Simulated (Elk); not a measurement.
Along the shortest BeS bond

```
CELL_PARAMETERS angstrom
0.00000 2.43515 2.43515
2.43515 0.00000 2.43515
2.43515 2.43515 0.00000
ATOMIC_POSITIONS crystal
Be 0.00000 0.00000 0.00000
S 0.25000 0.25000 0.25000
```

Atom numbers follow the list: Be1, S2.

Structure from Materials Project entry mp-422 (possibly hypothetical), not relaxed further.

Level of theory: Elk 11.2.3 with local patches, DFT, PBE, all-electron APW+lo, Dirac cores, scalar-relativistic bands.

The runs use a Γ-centred 10×10×10 k mesh, Fermi–Dirac smearing of 0.0136 eV, R·Kmax = 8 on the mean sphere radius, lmax = 10, no spin polarisation; local orbitals for empty d or f shells were added to the species files; no run of a second program bears this one out, and levels, gaps and moments can depend on Elk's basis and start.

The line runs from the nucleus of Be1 to its nearest neighbour, S2 or a periodic image of it, 2.109 Å away.

Sphere radii: Be 1.64, S 2.01 bohr.

The ELF can kink where the line crosses a sphere's surface.

Rows next to the minimum are withheld:

| x (Å) | density (e/Å³) | ELF |
| --- | --- | --- |
| 0.071 | 81 | 1.00 |
| 0.143 | 28.8 | 1.00 |
| 0.214 | 10.6 | 1.00 |
| 0.286 | 4.08 | 0.94 |
| 0.357 | 1.68 | 0.49 |
| 0.929 | 0.529 | 0.92 |
| 1.001 | 0.602 | 0.93 |
| 1.072 | 0.684 | 0.93 |
| 1.144 | 0.786 | 0.93 |
| 1.215 | 0.906 | 0.92 |
| 1.287 | 1.04 | 0.90 |
| 1.358 | 1.18 | 0.85 |
| 1.430 | 1.32 | 0.70 |
| 1.501 | 1.46 | 0.40 |
| 1.573 | 1.69 | 0.15 |
| 1.644 | 2.39 | 0.09 |
| 1.716 | 4.78 | 0.24 |
| 1.787 | 12.4 | 0.66 |
| 1.859 | 33.9 | 0.85 |
| 1.930 | 83.2 | 0.82 |
| 2.002 | 171 | 0.32 |

Q: What are the place and value of the density minimum between the two nuclei?

A: 0.37 e/Å³, about 0.64 Å from Be1, where the ELF is 0.18.

Timing: the Elk run behind this (2 atoms in its input) took 1.9 min (wall time) on one thread of Arm Neoverse N1. The command was `OMP_NUM_THREADS=1 elk`. The host was shared with other jobs.
